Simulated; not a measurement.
## RbBr, one cell by several methods

```
CELL_PARAMETERS angstrom
4.12608 0.00000 0.00000
0.00000 4.12608 0.00000
0.00000 0.00000 4.12608
ATOMIC_POSITIONS crystal
Rb 0.00000 0.00000 0.00000
Br 0.50000 0.50000 0.50000
```

Atoms are numbered in the order listed.

The conventional cell has a = 4.126 Å, b = 4.126 Å, c = 4.126 Å, α = 90.00°, β = 90.00°, γ = 90.00°. Rb (atom 1) has 8 Br at 3.57 Å as nearest neighbours. Br (atom 2) is surrounded by 8 Rb at 3.57 Å.

The cell is the one relaxed in the Materials Project (mp-23303), not relaxed further here; entries there can be hypothetical.

Levels of theory: DFT, r2SCAN, PAW with the program's default frozen-core files, scalar-relativistic; DFT, r2SCAN, all-electron LAPW, scalar-relativistic.

For PAW: a Γ-centred 7×7×7 k mesh, Fermi–Dirac smearing of 0.03 eV, cutoff 500 eV, no spin polarisation; the PAW files were made with PBE, and the program remakes their frozen cores for this functional. LAPW targets a basis error of 1 meV/atom. The runs share mesh, smearing and spin set-up. Plane-wave (PAW) pressures include the program's estimate of the Pulay term.

Stress and pressure are positive in compression.

Levels count from the top of the valence band.

PAW results:

| quantity | PAW |
| --- | --- |
| pressure (GPa) | 0.02 |
| band gap (eV) | 4.829 |
| highest filled level at Γ (eV) | -0.154 |
| lowest empty level at Γ (eV) | 4.829 |
| highest filled level at M (eV) | 0.000 |
| lowest empty level at M (eV) | 5.925 |
| highest filled level at X (eV) | -0.222 |
| lowest empty level at X (eV) | 7.457 |

(1) What does all-electron LAPW give for the same quantities?

Answers

(1) 
| quantity | LAPW |
| --- | --- |
| pressure (GPa) | 0.02 |
| band gap (eV) | 4.830 |
| highest filled level at Γ (eV) | -0.153 |
| lowest empty level at Γ (eV) | 4.830 |
| highest filled level at M (eV) | 0.000 |
| lowest empty level at M (eV) | 5.928 |
| highest filled level at X (eV) | -0.222 |
| lowest empty level at X (eV) | 7.458 |

Cost: of two timed runs behind this (inputs of 2 atoms), the shorter took 12 s of wall time and the longer 15 s, on one thread (processor not recorded). The program was a development build.
